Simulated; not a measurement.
# SrFe2As2: the effect of functional

SrFe2As2:

```xyz
5
Lattice="-1.9622 1.9622 6.1822 1.9622 -1.9622 6.1822 1.9622 1.9622 -6.1822" Properties=species:S:1:pos:R:3 pbc="T T T"
Sr    0.0000    0.0000    0.0000
As    0.0000    0.0000    7.9132
As    0.0000    0.0000    4.4512
Fe    0.0000    1.9621    3.0911
Fe    1.9622    0.0000    3.0911
```

Alike in all runs:

* Program: an electronic-structure code
* Task: band structure
* Potentials or basis: all-electron LAPW, scalar-relativistic
* Cutoff: 308 eV (chosen from the basis error)
* Basis error allowed: 0.002 eV/atom
* k mesh: 10 × 10 × 10
* Occupations: fermi-dirac, width 0.05 eV
* Spin: collinear spin, ferromagnetic start
* Starting moments: [0.0, 0.0, 0.0, 3.0, 3.0] μB

```tsv
functional	pressure (GPa)	moment (μB)	largest force (eV/Å)
PBEsol	?	?	?
LDA	-10.2	0.00	1.41
r2SCAN	2.8	5.45	0.95
```

Question: What does the run with functional PBEsol give?

Answer: Pressure -5.8 GPa; moment 0.00 μB; largest force 0.93 eV/Å.

Caveats: the starting moments weren't kept (some runs); forces of over 1 eV/Å show positions far from the minimum, so gaps and moduli don't describe the material at rest (some runs); only a ferromagnetic start was run, and an antiferromagnetic order may lie lower in energy (some runs).

Wall-clock times with 5 atoms in the input: r2SCAN band structure, 3.4 min; LDA band structure, 15 min; PBEsol band structure, 18 min. They ran on 4 threads of Arm Neoverse V1. This isn't a like-for-like benchmark. The hosts were shared, so the times are rough. The program was a development build.
